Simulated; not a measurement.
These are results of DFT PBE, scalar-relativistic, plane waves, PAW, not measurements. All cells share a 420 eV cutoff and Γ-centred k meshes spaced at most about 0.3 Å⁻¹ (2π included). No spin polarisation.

All energies are static (0 K, no zero-point motion).

Two relaxed structures of KI:

A. Space group Fm-3m (No. 225), cubic, a = 7.178 Å. Around K lie 6 I at 3.59 Å; I is surrounded by 6 K at 3.59 Å.

B. Space group P4/nmm (No. 129), tetragonal, a = 6.934 Å, c = 9.149 Å. K is surrounded by 4 I at 3.47 Å; I is surrounded by 4 K at 3.47 Å.

Task: Which form is favoured at zero pressure, and by what margin per atom?

Result: A is lower, by 136 meV/atom. A has the rock salt type, space group Fm-3m (No. 225), 46.2 Å³/atom and a gap of 3.86 eV on its mesh; B has space group P4/nmm (No. 129), 110.0 Å³/atom and a gap of 3.87 eV. Counting I atoms around K (those within 1.25 times the shortest such distance or 1.15 times the sum of covalent radii), A has K 6 and B has K 4. Origin: A, reached from a cell as deposited in COD, among other starts; B, invented.

Weakly bound directions are ill-defined at this level, which has no dispersion term (P4/nmm), and this can change margins and order among such cells. Spin–orbit coupling, which can matter for I, is left out. Kohn–Sham gaps at this level usually fall short of measured ones. The missing spin–orbit coupling can work the other way here. Cells relaxed within their symmetry can be saddle points.
